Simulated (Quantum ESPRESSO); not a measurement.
Here is a Quantum ESPRESSO 7.5 calculation.

The input pw.in:

```
&CONTROL
  calculation = 'vc-relax'
  prefix = 'pwscf'
  outdir = './tmp'
  pseudo_dir = './pseudo'
  tprnfor = .true.
  tstress = .true.
  disk_io = 'low'
  nstep = 40
  forc_conv_thr = 0.0004
  etot_conv_thr = 1d-05
/
&SYSTEM
  ibrav = 0
  nat = 2
  ntyp = 2
  ecutwfc = 84
  nbnd = 22
  occupations = 'smearing'
  smearing = 'fd'
  degauss = 0.00367493
/
&ELECTRONS
  conv_thr = 4d-10
  electron_maxstep = 120
  mixing_beta = 0.5
/
&IONS
  ion_dynamics = 'bfgs'
/
&CELL
  cell_dynamics = 'bfgs'
  press = 0
  press_conv_thr = 0.3
/
ATOMIC_SPECIES
Ru   101.0700 Ru.upf
Nb    92.9064 Nb.upf
CELL_PARAMETERS angstrom
   3.0000000000    0.0000000000    0.0000000000
   0.0000000000    3.0000000000    0.0000000000
   0.0000000000    0.0000000000    3.3800000000
ATOMIC_POSITIONS crystal
Ru     0.5000000000    0.5000000000    0.5000000000
Nb     0.0000000000    0.0000000000    0.0000000000
K_POINTS automatic
9 9 8 0 0 0
```

Potentials or basis: PseudoDojo 0.4.1 SR PBEsol standard.

Run with:

```console
$ OMP_NUM_THREADS=1 mpirun -n 2 pw.x -nk 2 -in pw.in > pw.out
```

**Question.** Predict the relaxed volume.

**Answer.** 15.50 Å³/atom.

**Question.** Estimate the band gap on the k mesh.

**Answer.** None (metal or under the smearing width).

**Question.** Estimate the space group after relaxing (to 0.05 Å).

**Answer.** P4/mmm (No. 123).

**Question.** Estimate the relaxed cell.

**Answer.** a = 3.036 Å, b = 3.036 Å, c = 3.364 Å, α = 90.00°, β = 90.00°, γ = 90.00°.

Step by step:
| step | energy change (eV) | largest force (eV/Å) | pressure (GPa) | volume (Å³) |
| --- | --- | --- | --- | --- |
| 1 | 0.0000 | 0.0000 | 5.04 | 30.42 |
| 2 | -0.0089 | 0.0000 | -1.64 | 31.21 |
| 3 | -0.0105 | 0.0000 | -0.19 | 31.03 |
| 4 | -0.0112 | 0.0000 | 0.32 | 30.97 |
| 5 | -0.0116 | 0.0000 | 0.29 | 30.97 |
| 6 | -0.0116 | 0.0000 | 0.07 | 30.99 |
| 7 | -0.0116 | 0.0000 | 0.00 | 31.00 |

Zero-point motion and thermal expansion aren't in these numbers.

The PBEsol cell relaxation behind this (2 atoms in its input) took 1.7 min of wall time on 2 MPI ranks of Intel Xeon 6975P-C (Granite Rapids). The host was shared with other jobs.
